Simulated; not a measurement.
**Stress against strain in MgPd**

```yaml
crystal:
  lattice:
    - [3.16000, 0.00000, 0.00000]
    - [0.00000, 3.16000, 0.00000]
    - [0.00000, 0.00000, 3.16000]
  atoms:
    - { symbol: Mg, position: [0.00000, 0.00000, 0.00000] }
    - { symbol: Pd, position: [0.50000, 0.50000, 0.50000] }
```

Atoms are numbered in the order listed.

The cell is COD entry 1538006, as deposited and not checked against the literature; nothing was relaxed.

Spin polarisation is left out, and whether a magnetic state lies lower isn't shown here.

The calculation used DFT, PBEsol, all-electron LAPW, scalar-relativistic.

The runs use a Γ-centred 12×12×12 k mesh, Fermi–Dirac smearing of 0.03 eV, basis error target 1 meV/atom, no spin polarisation.

The strain is applied along the Cartesian axes of the cell as listed (γ is the engineering shear, twice εxy = εyz = εzx). Fractional coordinates are held (clamped ions).

σ is the change of stress from the unstrained cell, whose pressure is -1.80 GPa (positive in compression); in σ tension is positive, so slopes are stress–strain coefficients at that pressure. In a metal the k mesh adds noise.

Only quantities that a quadratic follows smoothly over the whole series are listed; rougher ones are left out.

| γ | σxy (GPa) |
| --- | --- |
| -0.0200 | -1.18 |
| -0.0100 | -0.55 |
| 0.0000 | 0.00 |
| 0.0200 | 1.06 |

(1) Fit the series and read off the stiffness at zero strain.

(2) One run, at γ = 0.0100, is withheld. Predict its row.

Results:

(1) Least-squares fits y = p0 + p1 x + p2 x² to the rows give σxy (GPa): p1 = 55.8, p2 = -170. So C44 (clamped ions) = 56 GPa.

(2) The fits give 0.55; the run gave 0.51.

Timing: 5 timed runs behind this (inputs of 2 atoms) took 13 to 23 s of wall time each (median 21 s), on one thread of Arm Neoverse V2. Launch command: `dft run input.yaml --threads 1 --pin off --max-ram 3072MiB --backend cpu --events-out ev --progress --plain --runs-dir out`. The hosts were shared, and the program was a development build.
